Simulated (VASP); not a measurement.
# AlAs (F-43m) in VASP: settings compared, part 2 of 2

VASP 6.6.1. The steps go on from the part before.

### 4 Born charges and dielectric tensor, LDA

File INCAR:

```
ALGO = Normal
EDIFF = 1E-8
ENCUT = 520
GGA = CA
IBRION = 8
ISIF = 2
ISMEAR = 0
LASPH = T
LCHARG = F
LEPSILON = T
LREAL = F
LWAVE = F
NELM = 100
PREC = Accurate
SIGMA = 0.02
```

File KPOINTS:

```
k-points
0
Gamma
  8 8 8
```

File POSCAR:

```
AlAs
1.0
    0.0000000000      2.8304000000      2.8304000000
    2.8304000000      0.0000000000      2.8304000000
    2.8304000000      2.8304000000      0.0000000000
As Al
1 1
Direct
    0.7500000000      0.7500000000      0.7500000000
    0.0000000000      0.0000000000      0.0000000000
```

Potentials or basis: VASP PAW LDA potentials, release 64 (As, Al).

Run with:

```sh
$ cat potpaw_LDA.64/As/POTCAR potpaw_LDA.64/Al/POTCAR > POTCAR
$ mpirun -np 1 vasp_std > vasp.out
```

OUTCAR:

```text
EDIFF = 1E-8
   ENCUT = 520
   GGA = CA
   IBRION = 8
   ISIF = 2
   ISMEAR = 0
   LASPH = T
   LEPSILON = T
   LREAL = F
   NELM = 100
   PREC = Accurate

 ion  position               nearest neighbor table
   1  0.750  0.750  0.750-   2 2.45   2 2.45   2 2.45   2 2.45
   2  0.000  0.000  0.000-   1 2.45   1 2.45   1 2.45   1 2.45

  LATTYP: Found a face centered cubic cell.
 ALAT       =     5.6608000000

  Lattice vectors:

 A1 = (   0.0000000000,   2.8304000000,   2.8304000000)
 A2 = (   2.8304000000,   0.0000000000,   2.8304000000)
 A3 = (   2.8304000000,   2.8304000000,   0.0000000000)

Analysis of symmetry for initial positions (statically):
=====================================================================
 Subroutine PRICEL returns:
 Original cell was already a primitive cell.

 Routine SETGRP: Setting up the symmetry group for a
[... 565 lines left out ...]

 SECOND DERIVATIVES (NOT SYMMETRIZED)
 ------------------------------------
               1X          1Y          1Z          2X          2Y          2Z
  1X    -9.134115    0.000000    0.000000    9.134115    0.000000    0.000000
  1Y     0.000000   -9.134115    0.000000    0.000000    9.134115    0.000000
  1Z     0.000000    0.000000   -9.134115    0.000000    0.000000    9.134115
  2X     9.136700    0.000000    0.000000   -9.136700    0.000000    0.000000
  2Y     0.000000    9.136700    0.000000    0.000000   -9.136700    0.000000
  2Z     0.000000    0.000000    9.136700    0.000000    0.000000   -9.136700

 Eigenvectors and eigenvalues of the dynamical matrix
 ----------------------------------------------------

   1 f  =   10.609354 THz    66.660534 2PiTHz  353.889942 cm-1    43.876741 meV
             X         Y         Z           dx          dy          dz
      4.245600  4.245600  4.245600    -0.514506    0.000000    0.000000
      0.000000  0.000000  0.000000     0.857487    0.000000    0.000000
[... 21 lines left out ...]
   6 f/i=    0.000662 THz     0.004161 2PiTHz    0.022092 cm-1     0.002739 meV
             X         Y         Z           dx          dy          dz
      4.245600  4.245600  4.245600     0.000000    0.000000    0.857487
      0.000000  0.000000  0.000000     0.000000    0.000000    0.514506

--------------------------------------------------------------------------------------------------------

 MACROSCOPIC STATIC DIELECTRIC TENSOR IONIC CONTRIBUTION
 ------------------------------------------------------
           2.053036     0.000000     0.000000
           0.000000     2.053036     0.000000
           0.000000     0.000000     2.053036
 ------------------------------------------------------

 ELASTIC MODULI CONTR FROM IONIC RELAXATION (kBar)
 Direction    XX          YY          ZZ          XY          YZ          ZX
 --------------------------------------------------------------------------------
 XX          -0.0000      0.0000      0.0000     -0.0000      0.0000     -0.0000
 YY           0.0000     -0.0000     -0.0000     -0.0000     -0.0000      0.0000
 ZZ           0.0000     -0.0000     -0.0000      0.0000     -0.0000     -0.0000
 XY          -0.0000     -0.0000      0.0000   -212.4169      0.0000      0.0000
 YZ           0.0000     -0.0000     -0.0000      0.0000   -212.4169      0.0000
 ZX          -0.0000      0.0000     -0.0000      0.0000      0.0000   -212.4169
 --------------------------------------------------------------------------------

 PIEZOELECTRIC TENSOR IONIC CONTR  for field in x, y, z        (C/m^2)
          XX          YY          ZZ          XY          YZ          ZX
  --------------------------------------------------------------------------------
  x     0.00000    -0.00000    -0.00000     0.00000    -0.62139     0.00000
  y    -0.00000     0.00000    -0.00000     0.00000     0.00000    -0.62139
  z    -0.00000    -0.00000     0.00000    -0.62139     0.00000     0.00000
```

stdout:

```text
POSCAR found type information on POSCAR AsAl
 POSCAR found :  2 types and       2 ions
 scaLAPACK will be used
 LDA part: xc-table for (Slater(with rela. corr.)+CA(PZ))
 , standard interpolation
 POSCAR, INCAR and KPOINTS ok, starting setup
 FFT: planning ... GRIDC
 FFT: planning ... GRID_SOFT
 FFT: planning ... GRID
 WAVECAR not read
 entering main loop
[... 23 lines left out ...]
  Direction:   3
 dielectric tensor                  component  3 :     2.346     2.215    10.123
 Linear response DOF=           2
 Linear response progress:
 first order change of Fermi-energy   0.25864E-03
 force on displaced ion       1 direction 1 :  -9.134  -0.000  -0.000
 Born effective charge ion    1 direction 1 :  -2.214   0.000   0.000
 Linear response progress:
 first order change of Fermi-energy   0.56148E-05
 force on displaced ion       2 direction 1 :  -9.137   0.000   0.000
 Born effective charge ion    2 direction 1 :   2.117   0.000   0.000
 Born effective charges drift removed
 Linear response finished
```

Wall time 1.7 min (1 thread of Intel Xeon 6975P-C (Granite Rapids), shared host); peak memory 0.23 GiB.

Results:

```
Band gap on the k mesh                                  : 1.34 eV, indirect (least direct gap 1.88 eV)
Electronic dielectric tensor (diagonal)                 : 10.12
Born charges (mean of the diagonal)                     : As -2.17; Al +2.17 e
Highest phonon frequency at Γ, LO-TO splitting left out : 354 cm⁻¹
```

Levels at points of the mesh, in eV from the valence-band top:
| k point | band 1 | band 2 | band 3 | band 4 | band 5 | band 6 | band 7 | band 8 |
| --- | --- | --- | --- | --- | --- | --- | --- | --- |
| (0.00, 0.00, 0.00) | -11.89 | 0.00 | 0.00 | 0.00 | 1.88 | 4.25 | 4.25 | 4.25 |
| (0.50, 0.00, 0.00) | -10.48 | -5.60 | -0.82 | -0.82 | 2.02 | 4.64 | 4.64 | 7.58 |
| (0.50, 0.50, 0.00) | -9.93 | -5.45 | -2.18 | -2.18 | 1.34 | 2.20 | 10.20 | 10.20 |

Phonon frequencies in cm⁻¹ (negative: imaginary):
```
              q point        frequencies
(0.000, 0.000, 0.000)  0 0 0 354 354 354
```

Electronic dielectric tensor:
```
10.12  0.00  0.00
 0.00 10.12  0.00
 0.00  0.00 10.12
```

Born effective charge tensors (e):
atom 1, As
```
-2.17  0.00  0.00
 0.00 -2.17  0.00
 0.00  0.00 -2.17
```
atom 2, Al
```
2.17 0.00 0.00
0.00 2.17 0.00
0.00 0.00 2.17
```

### 5 Optical spectrum, LDA

File INCAR:

```
SYSTEM = AlAs
PREC = Accurate ; ENCUT = 520
EDIFF = 1E-6 ; ISMEAR = 0
SIGMA = 0.02 ; LREAL = .False.
LASPH = .True. ; NELM = 60
ALGO = Fast ; ISIF = 2
LWAVE = .False. ; LCHARG = .False.
GGA = CA ; LOPTICS = .True.
NBANDS = 36 ; NEDOS = 1000
CSHIFT = 0.1
```

File KPOINTS:

```
Automatic mesh
0
Gamma
  8 8 8
  0 0 0
```

POSCAR is that of step 4.

Potentials or basis: VASP PAW LDA potentials, release 64 (As, Al).

Run with:

```sh
$ cat potpaw_LDA.64/As/POTCAR potpaw_LDA.64/Al/POTCAR > POTCAR
$ mpirun -np 1 vasp_std > vasp.out
```

OUTCAR:

```text
SYSTEM = AlAs
   PREC = Accurate
   ENCUT = 520
   EDIFF = 1E-6
   ISMEAR = 0
   LREAL = .False.
   LASPH = .True.
   NELM = 60
   ISIF = 2
   GGA = CA

 ion  position               nearest neighbor table
   1  0.750  0.750  0.750-   2 2.45   2 2.45   2 2.45   2 2.45
   2  0.000  0.000  0.000-   1 2.45   1 2.45   1 2.45   1 2.45

  LATTYP: Found a face centered cubic cell.
 ALAT       =     5.6608000000

  Lattice vectors:

 A1 = (   0.0000000000,   2.8304000000,   2.8304000000)
 A2 = (   2.8304000000,   0.0000000000,   2.8304000000)
 A3 = (   2.8304000000,   2.8304000000,   0.0000000000)

Analysis of symmetry for initial positions (statically):
=====================================================================
 Subroutine PRICEL returns:
 Original cell was already a primitive cell.

 Routine SETGRP: Setting up the symmetry group for a
 face centered cubic supercell.

 Subroutine GETGRP returns: Found 24 space group operations
 (whereof 24 operations were pure point group operations)
 out of a pool of 48 trial point group operations.

The static configuration has the point symmetry T_d .

Analysis of symmetry for dynamics (positions and initial velocities):
[... 650 lines left out ...]
      4.24560      4.24560      4.24560        -0.000000     -0.000000     -0.000000
      0.00000      0.00000      0.00000         0.000000      0.000000      0.000000
 -----------------------------------------------------------------------------------
    total drift:                                0.000000      0.000000      0.000000

  FREE ENERGIE OF THE ION-ELECTRON SYSTEM (eV)
  ---------------------------------------------------
  free  energy   TOTEN  =       -10.5126239738 eV

  energy  without entropy=      -10.5126239738  energy(sigma->0) =      -10.51262397

 electrical conductivity sigma (Mega S m-1) (frequency dependency in vasprun.xml)
  --------------------------------------------------------------------------------------
       0.000       0.000      -0.000
       0.000       0.000       0.000
      -0.000       0.000       0.000

  frequency dependent IMAGINARY DIELECTRIC FUNCTION (independent particle, no local field effects) density-density
     E(ev)      X         Y         Z        XY        YZ        ZX
  --------------------------------------------------------------------------------------------------------------
     0.00000     0.00000     0.00000     0.00000     0.00000     0.00000     0.00000
     0.62609     0.09161     0.09161     0.09161     0.00000    -0.00000     0.00000
     1.25218     0.25864     0.25864     0.25864     0.00000    -0.00000     0.00000
     1.87826     3.14791     3.14791     3.14791     0.00000    -0.00000     0.00000
     2.50435     2.19641     2.19641     2.19641    -0.00000    -0.00000     0.00000
     3.13044     5.89280     5.89280     5.89280    -0.00000    -0.00000     0.00000
[... 92 lines left out ...]
    61.35663     0.00022     0.00022     0.00022     0.00000     0.00000    -0.00000
    61.98272     0.00021     0.00021     0.00021     0.00000     0.00000    -0.00000

  frequency dependent      REAL DIELECTRIC FUNCTION (independent particle, no local field effects) density-density
     E(ev)        X           Y           Z          XY          YZ          ZX
  --------------------------------------------------------------------------------------------------------------
     0.00000    10.86822    10.86822    10.86822     0.00000    -0.00000    -0.00000
     0.62609    11.14166    11.14166    11.14166    -0.00000    -0.00000    -0.00000
     1.25218    12.14352    12.14352    12.14352    -0.00000    -0.00000    -0.00000
     1.87826    13.61668    13.61668    13.61668    -0.00000    -0.00000    -0.00000
     2.50435    18.83564    18.83564    18.83564    -0.00000    -0.00000    -0.00000
     3.13044    10.47784    10.47784    10.47784     0.00000    -0.00000    -0.00000
[... 92 lines left out ...]
    61.35663     0.93472     0.93472     0.93472    -0.00000     0.00000     0.00000
    61.98272     0.93607     0.93607     0.93607    -0.00000     0.00000     0.00000

  frequency dependent IMAGINARY DIELECTRIC FUNCTION (independent particle, no local field effects) current-current
     E(ev)      X         Y         Z        XY        YZ        ZX
  --------------------------------------------------------------------------------------------------------------
     0.00000    31.53853    31.53853    31.53853     0.00000     0.00000     0.00000
     0.62609     3.33119     3.33119     3.33119     0.00000     0.00000     0.00000
     1.25218     2.03865     2.03865     2.03865     0.00000     0.00000     0.00000
     1.87826     4.49495     4.49495     4.49495     0.00000     0.00000     0.00000
     2.50435     3.62526     3.62526     3.62526     0.00000    -0.00000    -0.00000
     3.13044     6.48184     6.48184     6.48184     0.00000    -0.00000     0.00000
[... 92 lines left out ...]
    61.35663     0.00001     0.00001     0.00001    -0.00000    -0.00000    -0.00000
    61.98272     0.00001     0.00001     0.00001    -0.00000    -0.00000    -0.00000

  frequency dependent      REAL DIELECTRIC FUNCTION (independent particle, no local field effects) current-current
     E(ev)        X           Y           Z          XY          YZ          ZX
  --------------------------------------------------------------------------------------------------------------
     0.00000    10.84340    10.84340    10.84340     0.00000     0.00000     0.00000
     0.62609    11.11194    11.11194    11.11194     0.00000     0.00000     0.00000
     1.25218    12.10218    12.10218    12.10218     0.00000     0.00000     0.00000
     1.87826    13.27860    13.27860    13.27860     0.00000     0.00000     0.00000
     2.50435    18.66611    18.66611    18.66611     0.00000    -0.00000     0.00000
     3.13044    10.10839    10.10839    10.10839     0.00000     0.00000     0.00000
[... 92 lines left out ...]
    61.35663     0.93474     0.93474     0.93474    -0.00000    -0.00000    -0.00000
    61.98272     0.93609     0.93609     0.93609    -0.00000    -0.00000    -0.00000
```

OSZICAR:

```text
N       E                     dE             d eps       ncg     rms          rms(c)
DAV:   1     0.179157850023E+02    0.17916E+02   -0.24294E+03  2088   0.169E+02
DAV:   2    -0.995064979620E+01   -0.27866E+02   -0.26397E+02  2656   0.480E+01
DAV:   3    -0.108245116768E+02   -0.87386E+00   -0.86706E+00  2584   0.728E+00
DAV:   4    -0.108286416848E+02   -0.41300E-02   -0.41294E-02  2516   0.533E-01
DAV:   5    -0.108286718632E+02   -0.30178E-04   -0.30178E-04  2532   0.428E-02    0.336E+00
RMM:   6    -0.105739847675E+02    0.25469E+00   -0.11703E-02  2130   0.216E-01    0.199E+00
RMM:   7    -0.105161117798E+02    0.57873E-01   -0.76212E-03  2237   0.194E-01    0.644E-01
RMM:   8    -0.105125755900E+02    0.35362E-02   -0.21453E-03  2368   0.102E-01    0.109E-01
RMM:   9    -0.105126158088E+02   -0.40219E-04   -0.10001E-04  2531   0.245E-02    0.455E-02
RMM:  10    -0.105126238523E+02   -0.80435E-05   -0.11989E-05  2569   0.823E-03    0.159E-02
RMM:  11    -0.105126239738E+02   -0.12151E-06   -0.26001E-06  2617   0.372E-03
   1 F= -.10512624E+02 E0= -.10512624E+02  d E =-.133301E-11
 imaginary and real dielectric function
```

Wall time 16 s (1 thread of Intel Xeon 6975P-C (Granite Rapids), shared host); peak memory 0.18 GiB.

Results:

```
Free energy            : -10.5126 eV
Pressure               : -0.9 GPa
Band gap on the k mesh : 1.34 eV, indirect (least direct gap 1.88 eV)
```

Levels at points of the mesh, in eV from the valence-band top:
| k point | band 2 | band 3 | band 4 | band 5 | band 6 | band 7 |
| --- | --- | --- | --- | --- | --- | --- |
| (0.00, 0.00, 0.00) | 0.00 | 0.00 | 0.00 | 1.88 | 4.25 | 4.25 |
| (0.50, 0.00, 0.00) | -5.60 | -0.82 | -0.82 | 2.02 | 4.64 | 4.64 |
| (0.50, 0.50, 0.00) | -5.45 | -2.18 | -2.18 | 1.34 | 2.20 | 10.20 |

Dielectric function (mean over the directions given):
```
energy (eV)  real part  imaginary part
       0.25      10.91            0.03
       1.25      12.14            0.26
       2.32      16.01            1.25
       3.32      17.92            5.08
       4.38      -7.92           11.41
       5.38      -1.17           16.69
       6.45      -6.36            6.70
       7.51      -3.79            2.13
       8.51      -3.32            3.18
       9.58      -2.13            0.98
      10.58      -1.84            0.93
      11.65      -1.23            0.59
      12.65      -0.64            0.39
      13.71      -0.41            0.38
      14.78      -0.16            0.40
      15.78      -0.05            0.21
      16.84       0.10            0.18
      17.84       0.28            0.22
      18.91       0.19            0.13
      19.97       0.36            0.10
```

Caveat: spectra need much finer meshes, so this one isn't converged; independent-particle spectra lack excitons. Expect the measured gap to be larger: semilocal functionals such as LDA lack the derivative discontinuity.

### 6 The reference run

An earlier run on the cell as given: functional PBE; potentials or basis VASP PAW PBE potentials, release 64 (As, Al); cutoff 520 eV; k mesh 8 × 8 × 8; occupations fermi-dirac, width 0.05 eV; no spin polarisation.

* Pressure: 2.8 GPa
* Band gap on the k mesh: 1.43 eV, indirect (least direct gap 2.06 eV)

### 7 The runs side by side

| task | level | potentials or basis | smearing | gap on the mesh (eV) | pressure (GPa) |
| --- | --- | --- | --- | --- | --- |
| Born charges and dielectric tensor | LDA | VASP PAW LDA potentials, release 64 (As, Al) | gaussian 0.02 eV | 1.34 | - |
| optical spectrum | LDA | VASP PAW LDA potentials, release 64 (As, Al) | gaussian 0.02 eV | 1.34 | -0.9 |
| single point | PBE | VASP PAW PBE potentials, release 64 (As, Al) | fermi-dirac 0.05 eV | 1.43 | 2.8 |

Alike in all rows: no spin polarisation; cell as given; k mesh 8 × 8 × 8; cutoff (eV) 520.

Caveats: spectra need much finer meshes, so this one isn't converged (some runs); independent-particle spectra lack excitons (some runs).

Absolute energies hang on the potentials; compare differences alone.

### 8 Against experiment

Step 4. Against the measured high-frequency dielectric constant of AlAs, 8.16 (a printed reference work, textbook), the calculated 10.12 is off by +24.1 %.
